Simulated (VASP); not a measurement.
The system is ScCu2.

```xyz
3
Lattice="-1.6379 1.6379 4.1629 1.6379 -1.6379 4.1629 1.6379 1.6379 -4.1629" Properties=species:S:1:pos:R:3 pbc="T T T"
Cu    0.0000    0.0000    2.7155
Cu    0.0000    0.0000    5.6103
Sc    0.0000    0.0000    0.0000
```

The cell comes from a database or a generator and needn't be the stable form of this composition.

* Program: VASP 6.6.1
* Task: single point
* Functional: PBE
* Potentials or basis: VASP PAW PBE potentials, release 64 (Cu, Sc_sv)
* Cutoff: 520 eV
* k mesh: 11 × 11 × 11
* Occupations: fermi-dirac, width 0.05 eV
* Spin: no spin polarisation

On this cell: pressure 3.1 GPa; largest force 0.014 eV/Å; band gap on the k mesh none (metal or under the smearing width).

The same run follows on a disturbed copy (atoms moved at random, drawn with an rms of 0.05 Å):

```
Cu Sc
1.0
    -1.63793    1.63793    4.16291
     1.63793   -1.63793    4.16291
     1.63793    1.63793   -4.16291
Cu Sc
2 1
Direct
  0.32760 0.32922 0.99754
  0.67879 0.67567 0.99668
  0.99625 0.98985 0.98877
```

**Question.** What changes?

**Answer.** The energy (extrapolated to zero smearing) moves by +3.9 meV/atom; pressure 3.2 GPa; largest force 0.423 eV/Å; band gap on the k mesh none (metal or under the smearing width).

Forces on the atoms (eV/Å):
```
Cu  -0.105  0.006 -0.140
Cu  -0.036 -0.031 -0.258
Sc   0.141  0.025  0.398
```

Stress tensor (GPa, compression positive):
```
 3.06  0.00  0.11
 0.00  3.07 -0.05
 0.11 -0.05  3.45
```

Of two timed runs behind this (PBE single point; inputs of 3 atoms), the shorter took 2.1 min of wall time and the longer 8.5 min, on one MPI rank of Intel Xeon 6975P-C (Granite Rapids). Launch command: `mpirun -np 1 vasp_std > vasp.out`. The hosts were shared with other jobs, which can slow a run.
